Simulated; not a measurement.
# GaSb: equation of state with LDA

Crystal: GaSb.

```
Sb Ga
1.0
    -2.75343    2.75343    1.59071
     2.75343   -2.75343    1.59071
     2.75343    2.75343   -1.59071
Sb Ga
1 1
Direct
  0.00000 0.00000 0.00000
  0.75000 0.25000 0.50000
```

Measurements of this composition are mostly on another form, of space group No. 216.

- Program: an electronic-structure code
- Task: equation of state
- Functional: LDA
- Potentials or basis: all-electron LAPW, scalar-relativistic
- Basis error allowed: 0.001 eV/atom
- k mesh: 10 × 10 × 10
- Occupations: fermi-dirac, width 0.05 eV
- Spin: no spin polarisation

```yaml
Equilibrium_volume: "22.29 Å³/atom (rough: see the caveat)"
Bulk_modulus_at_fixed_shape_and_positions: 65 GPa (rough)
```

Energy against volume, from the lowest point:
| volume (Å³/atom) | energy (meV/atom) |
| --- | --- |
| 22.672 | 0.00 |
| 23.155 | 5.06 |
| 23.637 | 13.53 |
| 24.120 | 25.01 |
| 24.602 | 39.17 |
| 25.084 | 55.68 |
| 25.567 | 74.26 |

All runs of the series together: 6 min on 1 thread of Arm Neoverse V1 (shared host).

Caveat: the minimum lies near or beyond the end of the volumes run; the cell was scaled at fixed shape and fractional positions, which overstates the stiffness of a crystal with free parameters, most of all of layers and chains. Spin-orbit coupling is left out, which matters for the levels of Sb.
